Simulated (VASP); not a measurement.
## CeCd2 under changes of volume

One of the cells (28.455 Å³/atom); the others are scaled copies at fixed shape and fractional positions:

```
CELL_PARAMETERS angstrom
5.63280 0.00000 0.00000
-2.81640 4.87815 0.00000
0.00000 0.00000 3.10667
ATOMIC_POSITIONS crystal
Ce 0.00000 0.00000 0.00000
Cd 0.33333 0.66667 0.94418
Cd 0.66667 0.33333 0.05582
```

The cell comes from a database or a generator and needn't be the stable form of this composition.

```yaml
Program: VASP 6.6.1
Functional: PBE
Potentials_or_basis: VASP PAW PBE potentials, release 64 (Ce, Cd)
Cutoff: 520 eV
k_mesh: 6 × 6 × 9
Occupations: fermi-dirac, width 0.05 eV
Spin: collinear spin, ferromagnetic start
Starting_moments: "[1.0, 0.0, 0.0] μB"
```

```csv
volume (Å³/atom),energy over the lowest point (meV/atom),pressure (GPa),moment (μB per cell),largest force (eV/Å)
26.223,20.75,3.5,1.88,0.169
26.781,10.42,2.4,1.90,0.151
27.339,?,?,?,?
28.455,0.00,-0.2,1.94,0.109
29.013,2.12,-0.9,1.95,0.098
29.571,6.48,-1.5,1.95,0.089
```

Problem. What does the run at 27.339 Å³/atom give?

Solution. Energy over the lowest point 3.79 meV/atom; pressure 1.4 GPa; moment 1.91 μB per cell; largest force 0.136 eV/Å.

Worked out: A Birch-Murnaghan fit of order 3 (a polynomial in V^(-2/3)) to the other rows has its minimum at 28.27 Å³/atom with B0 = V·E''(V) = 39 GPa and B' = 5.3 at fixed shape and positions, which overstates the stiffness. It gives 3.80 meV/atom at 27.339 Å³/atom, against the run's 3.79, and -dE/dV = 1.4 GPa, against 1.4. A parabola through the other rows of the moment, of slope 0.0275 μB per Å³/atom there, gives 1.92 μB, against the run's 1.91.

Energies are extrapolated to zero smearing.

Caveats: the magnetic or orbital state may not be the lowest; without U or exact exchange the f levels are misplaced, which can close gaps and shift moments and volumes.

Timing: 6 timed runs behind this (PBE equation of state; inputs of 3 atoms) needed 4.3 to 6.6 min of wall time each (median 5.2 min), on one MPI rank of Intel Xeon Platinum 8488C (Sapphire Rapids). Launch command: `mpirun -np 1 vasp_std > vasp.out`. The hosts were shared, so the times are rough.
